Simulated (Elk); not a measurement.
AlN:

```
Al N
1.0
     3.11300    0.00000    0.00000
    -1.55650    2.69594    0.00000
     0.00000    0.00000    4.98100
Al N
2 2
Direct
  0.66667 0.33333 0.50000
  0.33333 0.66667 0.00000
  0.66667 0.33333 0.88000
  0.33333 0.66667 0.38000
```

Base run:

| Property | Result |
| --- | --- |
| Program | Elk 11.2.3 (patched build) |
| Functional | TB-mBJ |
| Potentials or basis | APW+lo |
| rgkmax | 8 |
| k mesh | 10 × 10 × 6 |
| Occupations | fermi-dirac, width 0.05 eV |
| Spin | no spin polarisation |

Its results: band gap on the k mesh 5.55 eV, direct.

Question: The run is repeated on the same cell with these changes: functional from TB-mBJ to PBEsol. What comes out?

Answer: Band gap on the k mesh 4.14 eV, direct.

Caveats: some core charge leaks from the spheres; this is a model potential without an energy functional, so only levels have meaning (some runs).

Wall times with 4 atoms in the input: PBEsol band structure, 1.7 min; TB-mBJ band structure, 4.6 min. They ran on 4 threads of AMD EPYC 7R43 (Zen 3). Launch command: `OMP_NUM_THREADS=4 elk`. Each time covers all that its run computed. The hosts were shared with other jobs.
